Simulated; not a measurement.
# GaSb (I-4m2): notebook

The runs below take GaSb through single point, equation of state, with LDA.

Program: an electronic-structure code. These are calculated values, not measurements. Logs are shortened: lines on timing, memory, paths and dates and some standing lists are left out, and cuts for length are marked.

## 1. Starting point

The structure is tetragonal, space group I-4m2 (No. 119). Conventional cell: a = 5.507 Å, b = 5.507 Å, c = 3.181 Å, α = 90.00°, β = 90.00°, γ = 90.00°. Around Sb (site symmetry -4m2) lie 4 Ga at 2.87 Å and 2 Sb at 3.18 Å. Around Ga (site symmetry -4m2) lie 4 Sb at 2.87 Å and 2 Ga at 3.18 Å.

Measurements of this composition are mostly on another form, of space group No. 216.

## 2. Single point, LDA, 22.67 Å³/atom (volume scaled by 0.94)

File input.yaml:

```yaml
crystal:
  lattice:
    - [-2.6972256977, 2.6972256977, 1.5582344802]
    - [2.6972256977, -2.6972256977, 1.5582344802]
    - [2.6972256977, 2.6972256977, -1.5582344802]
  atoms:
    - { symbol: Sb, position: [0.0, 0.0, 0.0] }
    - { symbol: Ga, position: [0.75, 0.25, 0.5] }
hamiltonian:
  xc: lda
  pseudopotentials: { kind: paw }
kpoints:
  mp_grid: { grid: [10, 10, 10] }
scf:
  occupations: { method: fermi_dirac, width: 0.05 }
output:
  forces: true
  stress: true
  eigenvalues: true
```

Potentials or basis: built-in PAW.

Run with:

```bash
$ dft run input.yaml --threads 2 --pin off --max-ram 5632MiB --backend cpu --events-out ev --progress --plain --runs-dir out
```

The program printed:

```text
Warning: RAYON_NUM_THREADS=2 ignored (pool sized by the plan → 2); use --threads N
Engine: dft, aarch64-unknown-linux-gnu
Pseudopotentials: kind: paw
Pseudopotential: Sb, paw, valence charge 15, recommended cutoff 420 eV (normal), Sb.paw
Pseudopotential: Ga, paw, valence charge 13, recommended cutoff 420 eV (normal), Ga.paw
Functional definition: SPW92
  exchange = slater_x
  correlation = pw_c
Crystal: 2 atoms, lattice volume = 45.345 Å³
Basis set: ecut = 420 eV, 885 PW (Γ)
Bands: 18, of which v1, the nominal top of the filled ones, is band 14 counted from 1 (13 counted from 0)
Symmetry: 8 space group operations
Space group: I-4m2 (ITA 119), of the structure as read, at distance tolerance 3.6e-5 Å
k-points: 102 of 1000 (time reversal used)
Non-local potential: Sb, projectors of the file, l = 0: 2, l = 1: 2, l = 2: 2, l = 3: 2
Non-local potential: Ga, projectors of the file, l = 0: 2, l = 1: 2, l = 2: 3, l = 3: 1
PAW form: soft (Blöchl's): semilocal exchange-correlation on the pseudo side does not see the compensation charge
PAW frozen core: Sb, regenerated for the run's functional, and the local potential with it (the file was generated under x = pbe(κ = 0.804, μ = 0.2195149727645171), c = pbe(β = 0.06672455060314922))
PAW frozen core: Ga, regenerated for the run's functional, and the local potential with it (the file was generated under x = pbe(κ = 0.804, μ = 0.2195149727645171), c = pbe(β = 0.06672455060314922))
PAW one-centre angular grid: Sb, 590 points (default); XC on 64 Gauss nodes
PAW one-centre angular grid: Ga, 590 points (default); XC on 64 Gauss nodes
Initial density: superposition of atomic densities (neutral atoms: chi_scale 0, normalization atom), corrected by the library's trained network
Initial wavefunctions: pseudopotential atomic-orbital guess
Functional: x = slater, c = lda
SCF iter   1: F=—  HF=-10042.762357 eV  |F-HF|=—  |Δ(HF+E_count)|=         —  Δρ=6.73e-3  dr2=9.26e-3  ethr=1.77e-3  ⟨swp⟩=6.0  Hψ=9161  notcnv=0
preconditioner: auto → Kerker (q_TF=auto, 2.518 Å⁻¹)  [metal: Δε(μ)=0.028 eV  Ē_g=21.156 eV  σ=0.050 eV  W_gap=0.14  n_scr=16 (ndim 8)  ℏωp=29.2 eV  f_vac=0.000  D(μ)=0.59/eV (n_scr^D=0)]
SCF iter   2: F=—  HF=-10042.758498 eV  |F-HF|=—  |Δ(HF+E_count)|=   3.86e-3  Δρ=3.63e-3  dr2=3.22e-3  ethr=3.31e-5  ⟨swp⟩=2.1  Hψ=3292  notcnv=0
SCF iter   3: F=—  HF=-10042.757646 eV  |F-HF|=—  |Δ(HF+E_count)|=   8.52e-4  Δρ=8.04e-4  dr2=1.90e-4  ethr=1.15e-5  ⟨swp⟩=2.1  Hψ=3204  notcnv=0
SCF iter   4: F=—  HF=-10042.757460 eV  |F-HF|=—  |Δ(HF+E_count)|=   1.85e-4  Δρ=3.61e-4  dr2=7.99e-5  ethr=6.79e-7  ⟨swp⟩=2.0  Hψ=2601  notcnv=0
SCF iter   5: F=—  HF=-10042.757436 eV  |F-HF|=—  |Δ(HF+E_count)|=   2.48e-5  Δρ=1.29e-4  dr2=6.32e-6  ethr=2.85e-7  ⟨swp⟩=2.0  Hψ=3256  notcnv=0
SCF iter   6: F=—  HF=-10042.757434 eV  |F-HF|=—  |Δ(HF+E_count)|=   1.60e-6  Δρ=3.48e-5  dr2=6.11e-7  ethr=2.26e-8  ⟨swp⟩=2.0  Hψ=3073  notcnv=0
SCF iter   7: F=-10042.757434 eV  HF=-10042.757434 eV  |F-HF|=1.64e-8  |Δ(HF+E_count)|=   1.83e-7  Δρ=9.88e-6  dr2=2.96e-8  ethr=3.57e-10  ⟨swp⟩=6.2  Hψ=9227  notcnv=0
SCF 1 converged in 7 iterations: F = -10042.757434 eV  dr2 = 2.96e-8
SCF converged after 7 iterations
Free energy (F): -10042.757434 eV
Harris-Foulkes:  -10042.757434 eV  (|F-HF|=1.64e-8)
Internal energy: -10042.752499 eV  (E = F + TS)
E sigma→0 (E₀):  -10042.754967 eV
Entropy (-TS):   -0.004934 eV (-2.467 meV/atom)
Fermi energy:    10.522660 eV
--- Per-component energies (eV) ---
  E_band       = -184.251816
  E_kinetic    = 324.843894
  E_local      = -3281.708924  (includes V_loc(G=0)·N_el)
  E_nonlocal   = 791.052637
  E_hartree    = 1521.739935
  E_xc         = -207.702529
  E_vxc        = -157.099356  (∫ρ·V_xc dr)
  E_paw        = -6336.846537  (= ΣΔE_a)
  E_vpaw       = -904.826126  (= ΣTr[D̂ρ^β])
  E_aug_tail   = -0.000133  (compensation charges beyond the density's cutoff)
  E_ewald      = -2856.418146
  E_core_change = 2.287303  (= ΣΔE_core)
  E_smearing   = -0.004934  (= −TS)
  E_closure    = -0.000000  (closes the sum)
  Σ components = -10042.757434   (vs F -10042.757434, Δ=0.00e0)
--- Forces (eV/Å), atoms counted from 1 ---
  atom   1  Sb     0.00000000     0.00000000    -0.00000000
  atom   2  Ga    -0.00000000     0.00000000    -0.00000000
  max |Σ_I F_I| component: 4.86e-17 eV/Å
--- Stress (GPa, compression-positive) ---
       -0.831996       0.000000       0.000000
        0.000000      -0.831996       0.000000
        0.000000       0.000000      -1.631685
  P = ⅓ Tr σ = -1.0986 GPa (-10.986 kbar)
--- Band table (eV; the first three rows and the last of 102) ---
  k-point 0: bands = ["-18.4739", "-18.3507", "-18.3507", "-18.3447", "-18.3399", "-4.5289", "-4.4405", "-4.4358", "-4.3990", "-4.3990", "-1.9137", "7.6631", "8.5281", "8.5281", "13.9633", "15.8130", "17.9133", "17.9133"]
  k-point 1: bands = ["-18.4739", "-18.3508", "-18.3503", "-18.3450", "-18.3391", "-4.5274", "-4.4433", "-4.4345", "-4.3992", "-4.3978", "-1.8210", "6.5245", "8.6397", "9.4561", "14.4589", "15.6227", "17.1504", "17.4375"]
  k-point 2: bands = ["-18.4739", "-18.3509", "-18.3494", "-18.3457", "-18.3369", "-4.5238", "-4.4504", "-4.4313", "-4.3998", "-4.3948", "-1.5475", "5.0430", "8.9683", "10.4018", "14.9980", "15.7563", "16.2121", "16.4716"]
  k-point 101: bands = ["-18.4740", "-18.3534", "-18.3471", "-18.3471", "-18.3227", "-4.5488", "-4.5185", "-4.3990", "-4.3912", "-4.3912", "0.9758", "4.4110", "5.2391", "5.2391", "14.0933", "15.6038", "21.4479", "21.4479"]
```

It took 4.5 s on 2 threads of Arm Neoverse V1, shared host; peak memory 0.38 GiB.

Results:

```
Free energy            : -10042.7574 eV
Pressure               : -1.1 GPa
Band gap on the k mesh : none (metal or under the smearing width)
```

Caveat: the PAW data sets come from PBE, with cores solved anew for the run's functional, which leaves a small shift of forces and pressure.

## 3. Single point, LDA, 23.15 Å³/atom (volume scaled by 0.96)

File input.yaml:

```yaml
crystal:
  lattice:
    - [-2.7162208707, 2.7162208707, 1.569208324]
    - [2.7162208707, -2.7162208707, 1.569208324]
    - [2.7162208707, 2.7162208707, -1.569208324]
  atoms:
    - { symbol: Sb, position: [0.0, 0.0, 0.0] }
    - { symbol: Ga, position: [0.75, 0.25, 0.5] }
hamiltonian:
  xc: lda
  pseudopotentials: { kind: paw }
kpoints:
  mp_grid: { grid: [10, 10, 10] }
scf:
  occupations: { method: fermi_dirac, width: 0.05 }
output:
  forces: true
  stress: true
  eigenvalues: true
  write_density: true
  write_potential: true
  elf: true
  volumetric_format: npy
```

Potentials or basis: built-in PAW.

Run with:

```bash
$ dft run input.yaml --threads 2 --pin off --max-ram 5632MiB --backend cpu --events-out ev --progress --plain --runs-dir out
```

Wall time 6.2 s (2 threads of Arm Neoverse V1, shared host); peak memory 0.39 GiB.

The run converged. Its results:

| Quantity | Value |
| --- | --- |
| Free energy | -10042.7471 eV |
| Pressure | -2.3 GPa |
| Band gap on the k mesh | none (metal or under the smearing width) |

Caveat: the PAW data sets come from PBE, with cores solved anew for the run's functional, which leaves a small shift of forces and pressure.

## 4. Single point, LDA, 23.64 Å³/atom (volume scaled by 0.98)

File input.yaml:

```yaml
crystal:
  lattice:
    - [-2.7349540204, 2.7349540204, 1.5800307924]
    - [2.7349540204, -2.7349540204, 1.5800307924]
    - [2.7349540204, 2.7349540204, -1.5800307924]
  atoms:
    - { symbol: Sb, position: [0.0, 0.0, 0.0] }
    - { symbol: Ga, position: [0.75, 0.25, 0.5] }
hamiltonian:
  xc: lda
  pseudopotentials: { kind: paw }
kpoints:
  mp_grid: { grid: [10, 10, 10] }
scf:
  occupations: { method: fermi_dirac, width: 0.05 }
output:
  forces: true
  stress: true
  eigenvalues: true
```

Run with:

```bash
$ dft run input.yaml --threads 2 --pin off --max-ram 5632MiB --backend cpu --events-out ev --progress --plain --runs-dir out
```

Run time: 4.5 s. Hardware: 2 threads of Arm Neoverse V1, shared host; peak memory 0.39 GiB.

The run converged. Its results:

```
Free energy            : -10042.7300 eV
Pressure               : -3.4 GPa
Band gap on the k mesh : none (metal or under the smearing width)
```

Caveat: the PAW data sets come from PBE, with cores solved anew for the run's functional, which leaves a small shift of forces and pressure.

## 5. Single point, LDA, 24.12 Å³/atom

Edit input.yaml of step 4 so:

```diff
@@ -2,5 +2,5 @@
   lattice:
-    - [-2.7349540204, 2.7349540204, 1.5800307924]
-    - [2.7349540204, -2.7349540204, 1.5800307924]
-    - [2.7349540204, 2.7349540204, -1.5800307924]
+    - [-2.753434, 2.753434, 1.590707]
+    - [2.753434, -2.753434, 1.590707]
+    - [2.753434, 2.753434, -1.590707]
   atoms:
```

Run with:

```bash
$ dft run input.yaml --threads 2 --pin off --max-ram 5632MiB --backend cpu --events-out ev --progress --plain --runs-dir out
```

It took 4.6 s on 2 threads of Arm Neoverse V1, shared host; peak memory 0.39 GiB.

Results (log left out):

- Free energy: -10042.7069 eV
- Pressure: -4.3 GPa
- Band gap on the k mesh: none (metal or under the smearing width)

Caveat: the PAW data sets come from PBE, with cores solved anew for the run's functional, which leaves a small shift of forces and pressure.

## 6. Single point, LDA, 24.60 Å³/atom (volume scaled by 1.02)

Edit input.yaml of step 5 so:

```diff
@@ -2,5 +2,5 @@
   lattice:
-    - [-2.753434, 2.753434, 1.590707]
-    - [2.753434, -2.753434, 1.590707]
-    - [2.753434, 2.753434, -1.590707]
+    - [-2.7716691937, 2.7716691937, 1.6012417905]
+    - [2.7716691937, -2.7716691937, 1.6012417905]
+    - [2.7716691937, 2.7716691937, -1.6012417905]
   atoms:
@@ -19 +19,5 @@
   eigenvalues: true
+  write_density: true
+  write_potential: true
+  elf: true
+  volumetric_format: npy
```

Potentials or basis: built-in PAW.

Run with:

```bash
$ dft run input.yaml --threads 2 --pin off --max-ram 5632MiB --backend cpu --events-out ev --progress --plain --runs-dir out
```

Wall time 6.3 s (2 threads of Arm Neoverse V1, shared host); peak memory 0.4 GiB.

It converged, with:

```yaml
Free_energy: -10042.6784 eV
Pressure: -5.1 GPa
Band_gap_on_the_k_mesh: none (metal or under the smearing width)
```

Caveat: the PAW data sets come from PBE, with cores solved anew for the run's functional, which leaves a small shift of forces and pressure.

## 7. Single point, LDA, 25.08 Å³/atom (volume scaled by 1.04)

File input.yaml:

```yaml
crystal:
  lattice:
    - [-2.7896675499, 2.7896675499, 1.6116397558]
    - [2.7896675499, -2.7896675499, 1.6116397558]
    - [2.7896675499, 2.7896675499, -1.6116397558]
  atoms:
    - { symbol: Sb, position: [0.0, 0.0, 0.0] }
    - { symbol: Ga, position: [0.75, 0.25, 0.5] }
hamiltonian:
  xc: lda
  pseudopotentials: { kind: paw }
kpoints:
  mp_grid: { grid: [10, 10, 10] }
scf:
  occupations: { method: fermi_dirac, width: 0.05 }
output:
  forces: true
  stress: true
  eigenvalues: true
```

Run with:

```bash
$ dft run input.yaml --threads 2 --pin off --max-ram 5632MiB --backend cpu --events-out ev --progress --plain --runs-dir out
```

It took 4.7 s on 2 threads of Arm Neoverse V1, shared host; peak memory 0.39 GiB.

It converged, with:

- Free energy: -10042.6452 eV
- Pressure: -5.9 GPa
- Band gap on the k mesh: none (metal or under the smearing width)

Caveat: the PAW data sets come from PBE, with cores solved anew for the run's functional, which leaves a small shift of forces and pressure.

## 8. Single point, LDA, 25.57 Å³/atom (volume scaled by 1.06)

Edit input.yaml of step 7 so:

```diff
@@ -2,5 +2,5 @@
   lattice:
-    - [-2.7896675499, 2.7896675499, 1.6116397558]
-    - [2.7896675499, -2.7896675499, 1.6116397558]
-    - [2.7896675499, 2.7896675499, -1.6116397558]
+    - [-2.8074366121, 2.8074366121, 1.6219052539]
+    - [2.8074366121, -2.8074366121, 1.6219052539]
+    - [2.8074366121, 2.8074366121, -1.6219052539]
   atoms:
```

Run with:

```bash
$ dft run input.yaml --threads 2 --pin off --max-ram 5632MiB --backend cpu --events-out ev --progress --plain --runs-dir out
```

Run time: 4.6 s. Hardware: 2 threads of Arm Neoverse V1, shared host; peak memory 0.39 GiB.

The run converged. Its results:

* Free energy: -10042.6079 eV
* Pressure: -6.5 GPa
* Band gap on the k mesh: none (metal or under the smearing width)

Caveat: the PAW data sets come from PBE, with cores solved anew for the run's functional, which leaves a small shift of forces and pressure.

## 9. Equation of state, LDA

Potentials or basis: built-in PAW.

This step only gathers the single runs of the series.

What came out:

```yaml
Equilibrium_volume: "22.28 Å³/atom (rough: see the caveat)"
Bulk_modulus_at_fixed_shape_and_positions: 66 GPa (rough)
```

Energy against volume, from the lowest point:
| volume (Å³/atom) | energy (meV/atom) |
| --- | --- |
| 22.672 | 0.00 |
| 23.155 | 5.15 |
| 23.637 | 13.71 |
| 24.120 | 25.29 |
| 24.602 | 39.53 |
| 25.084 | 56.12 |
| 25.567 | 74.77 |

Caveat: the minimum lies near or beyond the end of the volumes run; the cell was scaled at fixed shape and fractional positions, which overstates the stiffness of a crystal with free parameters, most of all of layers and chains.
